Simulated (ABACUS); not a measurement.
# RbCl (Fm-3m) in ABACUS: a series of runs, part 2 of 2

ABACUS 3.10.1. Earlier steps stand in the parts before.

### 3 Single point, PW91

The input, run_abacus.py:

```python
"""ABACUS run from a structure file: ASE reads it, the script writes STRU, KPT and INPUT."""
import re
import subprocess
from ase.io import read
from ase.units import Bohr

atoms = read("POSCAR")
atoms = atoms[(-atoms.numbers).argsort(kind="stable")]  # ABACUS lists atoms element by element
pseudo = {'Rb': 'Rb_ONCV_PBE-1.2.upf', 'Cl': 'Cl_ONCV_PBE-1.2.upf'}
orbital = {}
magmoms = None
kmesh = [6, 6, 6]
params = {
    'suffix': 'RbCl',
    'calculation': 'scf',
    'basis_type': 'pw',
    'pseudo_dir': './',
    'symmetry': 1,
    'dft_functional': 'GGA_X_PW91+GGA_C_PW91',
    'ecutwfc': 60,
    'pseudo_rcut': 10,
    'nspin': 1,
    'nbands': 18,
    'ks_solver': 'dav',
    'smearing_method': 'fd',
    'smearing_sigma': 0.00367493,
    'scf_thr': 1e-08,
    'scf_nmax': 100,
    'mixing_type': 'broyden',
    'mixing_beta': 0.7,
    'cal_force': 1,
    'cal_stress': 1,
    'out_chg': 1,
    'out_pot': 2,
    'out_elf': 1,
}

symbols = atoms.get_chemical_symbols()
elements = list(dict.fromkeys(symbols))
lines = ["ATOMIC_SPECIES"] + [f"{e} {atoms.get_masses()[symbols.index(e)]:.4f} {pseudo[e]}" for e in elements]
if orbital:
    lines += ["", "NUMERICAL_ORBITAL"] + [orbital[e] for e in elements]
lines += ["", "LATTICE_CONSTANT", f"{1 / Bohr:.10f}", "", "LATTICE_VECTORS"]
lines += [" ".join(f"{x:.10f}" for x in v) for v in atoms.cell]
lines += ["", "ATOMIC_POSITIONS", "Direct"]
for e in elements:
    lines += ["", e, "0.0", str(symbols.count(e))]
    for i, p in enumerate(atoms.get_scaled_positions(wrap=False)):
        if symbols[i] == e:
            mag = "" if magmoms is None else " mag " + " ".join(str(x) for x in (magmoms[i] if isinstance(magmoms[i], list) else [magmoms[i]]))
            lines.append(" ".join(f"{x:.10f}" for x in p) + " 1 1 1" + mag)
open("STRU", "w").write("\n".join(lines) + "\n")
open("KPT", "w").write("K_POINTS\n0\nGamma\n%d %d %d 0 0 0\n" % tuple(kmesh))
open("INPUT", "w").write("INPUT_PARAMETERS\n" + "".join(f"{k:<20s}{v}\n" for k, v in params.items()))

done = subprocess.run(['mpirun', '-np', '4', 'abacus'])
if done.returncode:
    raise SystemExit(done.returncode)
log = open("OUT.RbCl/running_scf.log").read()
print("final energy (eV):", re.findall(r"FINAL_ETOT_IS (\S+)", log))
```

The input, POSCAR:

```
RbCl
1.0
    0.0000000000      3.2740000000      3.2740000000
    3.2740000000      0.0000000000      3.2740000000
    3.2740000000      3.2740000000      0.0000000000
Rb Cl
1 1
Direct
    0.0000000000      0.0000000000      0.0000000000
    0.5000000000      0.5000000000      0.5000000000
```

Potentials or basis: SG15 ONCV 1.2 PBE, plane waves.

Started as:

```bash
OMP_NUM_THREADS=1 python run_abacus.py > log
```

running log:

```text
ABACUS v3.10.1

               Atomic-orbital Based Ab-initio Computation at UStc

 ------------------------------------------------------------------------------------

 READING GENERAL INFORMATION
                           global_out_dir = OUT.RbCl/
                           global_in_card = INPUT
                               pseudo_dir = ./
                              orbital_dir =
                                    DSIZE = 4
                                    GSIZE = 1

 READING UNITCELL INFORMATION
                                    ntype = 2
                  lattice constant (Bohr) = 1.88973
              lattice constant (Angstrom) = 1

 READING ATOM TYPE 1
                               atom label = Rb
                      L=0, number of zeta = 1
                      L=1, number of zeta = 1
[... 330 lines left out ...]
       3       -6.93932     0.00925926
       4       -6.93932     0.00925926
       5       -6.93932     0.00925926
       6       0.998353     0.00925926
[... 98 lines left out ...]
       5       -6.94374       0.222222
       6       0.409422       0.222222
[... 10 lines left out ...]
      17        15.2413        0.00000
      18        16.4734        0.00000

[... levels at 10 further k points ...]

------------------------------------------------------------------------------------------
 TOTAL-FORCE (eV/Angstrom)
------------------------------------------------------------------------------------------
                       Rb1         0.0000000000         0.0000000000         0.0000000000
                       Cl1         0.0000000000         0.0000000000         0.0000000000
------------------------------------------------------------------------------------------

----------------------------------------------------------------
 TOTAL-STRESS (KBAR)
----------------------------------------------------------------
        10.7452297281         0.0000000000        -0.0000000000
         0.0000000000        10.7452297281        -0.0000000000
         0.0000000000        -0.0000000000        10.7452297281
----------------------------------------------------------------
 TOTAL-PRESSURE: 10.745230 KBAR

 --------------------------------------------
 !FINAL_ETOT_IS -1081.0779767051956242 eV
 --------------------------------------------
```

INPUT:

```text
INPUT_PARAMETERS
suffix              RbCl
calculation         scf
basis_type          pw
pseudo_dir          ./
symmetry            1
dft_functional      GGA_X_PW91+GGA_C_PW91
ecutwfc             60
pseudo_rcut         10
nspin               1
nbands              18
ks_solver           dav
smearing_method     fd
smearing_sigma      0.00367493
scf_thr             1e-08
scf_nmax            100
mixing_type         broyden
mixing_beta         0.7
cal_force           1
cal_stress          1
out_chg             1
out_pot             2
out_elf             1
```

Results:

```yaml
Free_energy: -1081.0780 eV
Pressure: 1.1 GPa
Band_gap_on_the_k_mesh: 5.08 eV, direct
```

Caveat: the potentials were made for another functional, which shifts forces and pressure.

### 4 Relaxation of cell and atoms, PW91

The input, INPUT:

```
INPUT_PARAMETERS
suffix              RbCl
calculation         cell-relax
basis_type          pw
pseudo_dir          ./
latname             fcc
symmetry            1
dft_functional      GGA_X_PW91+GGA_C_PW91
ecutwfc             60
pseudo_rcut         10
nspin               1
nbands              12
ks_solver           dav
smearing_method     fd
smearing_sigma      0.00367493
scf_thr             1e-08
scf_nmax            100
mixing_type         broyden
mixing_beta         0.7
cal_force           1
cal_stress          1
relax_nmax          60
force_thr_ev        0.01
relax_method        cg
out_stru            1
stress_thr          1
kpar                4
```

The input, STRU:

```
ATOMIC_SPECIES
Rb 85.4678 Rb_ONCV_PBE-1.2.upf
Cl 35.4500 Cl_ONCV_PBE-1.2.upf

LATTICE_CONSTANT
12.3739266640

ATOMIC_POSITIONS
Direct

Rb
0.0
1
0.0000000000 0.0000000000 0.0000000000 1 1 1

Cl
0.0
1
0.5000000000 0.5000000000 0.5000000000 1 1 1
```

The input, KPT:

```
K_POINTS
0
Gamma
6 6 6 0 0 0
```

Started as:

```bash
OMP_NUM_THREADS=1 mpirun -np 4 abacus > log
```

Hardware: 4 MPI ranks of Intel Xeon Platinum 8175M at 2.50GHz (Skylake/Cascade Lake), shared host.

Results (log left out):

| Property | Result |
| --- | --- |
| Free energy | -1081.0928 eV |
| Relaxed volume | 37.54 Å³/atom |
| Relaxed cell | a = 4.735 Å, b = 4.735 Å, c = 4.735 Å, α = 60.00°, β = 60.00°, γ = 60.00° |
| Space group after relaxing (to 0.05 Å) | Fm-3m (No. 225) |
| Energy gained by relaxing | 7.4 meV/atom |
| Ionic steps | 3 |
| Pressure after relaxing | 0.0 GPa |
| Band gap on the k mesh | 4.88 eV, direct |

Step by step:
```
step  energy change (eV)  largest force (eV/Å)  pressure (GPa)  volume (Å³)
   1              0.0000                0.0000            1.08        70.19
   2             -0.0119                0.0000            0.45        72.70
   3             -0.0149                0.0000           -0.03        75.07
```

Final structure:
```cif
data_structure
_symmetry_space_group_name_H-M 'P 1'
_symmetry_Int_Tables_number 1
_cell_length_a 4.7351
_cell_length_b 4.7351
_cell_length_c 4.7351
_cell_angle_alpha 60.000
_cell_angle_beta 60.000
_cell_angle_gamma 60.000
_cell_volume 75.07
loop_
_atom_site_label
_atom_site_type_symbol
_atom_site_fract_x
_atom_site_fract_y
_atom_site_fract_z
_atom_site_occupancy
Rb1 Rb 0.00000 0.00000 0.00000 1
Cl1 Cl 0.50000 0.50000 0.50000 1
```

Levels at points of the mesh, in eV from the valence-band top:
```
           k point  band 5  band 6  band 7  band 8  band 9  band 10  band 11  band 12
(0.00, 0.00, 0.00)   -8.10    0.00    0.00    0.00    4.88     8.01     8.01     8.01
(0.50, 0.50, 0.50)   -8.09   -0.78   -0.29   -0.29    7.64     7.82     9.98     9.98
(0.50, 0.50, 0.00)   -8.18   -0.32   -0.10   -0.10    6.30     7.86     9.48     9.99
```

Caveat: the potentials were made for another functional, which shifts forces and pressure.

### 5 Summary

| task | level | potentials or basis | cell | cutoff (eV) | max steps of the relaxation | force threshold | optimiser | stress threshold | gap on the mesh (eV) | pressure (GPa) |
| --- | --- | --- | --- | --- | --- | --- | --- | --- | --- | --- |
| single point | PBE | PseudoDojo NC SR 0.5 PBE standard, plane waves | as given | 789 | - | - | - | - | 5.05 | 1.1 |
| single point | PW91 | SG15 ONCV 1.2 PBE, plane waves | as given | 816 | - | - | - | - | 5.08 | 1.1 |
| relaxation of cell and atoms | PW91 | SG15 ONCV 1.2 PBE, plane waves | relaxed | 816 | 60 | 0.01 eV/Å | cg | 1 kbar | 4.88 | 0.0 |

Alike in all rows: no spin polarisation; k mesh 6 × 6 × 6; smearing fermi-dirac 0.05 eV.

Caveats: the potentials were made for another functional, which shifts forces and pressure (some runs).

Total energies depend on the potentials used, so only differences within one code and one set of settings carry meaning.
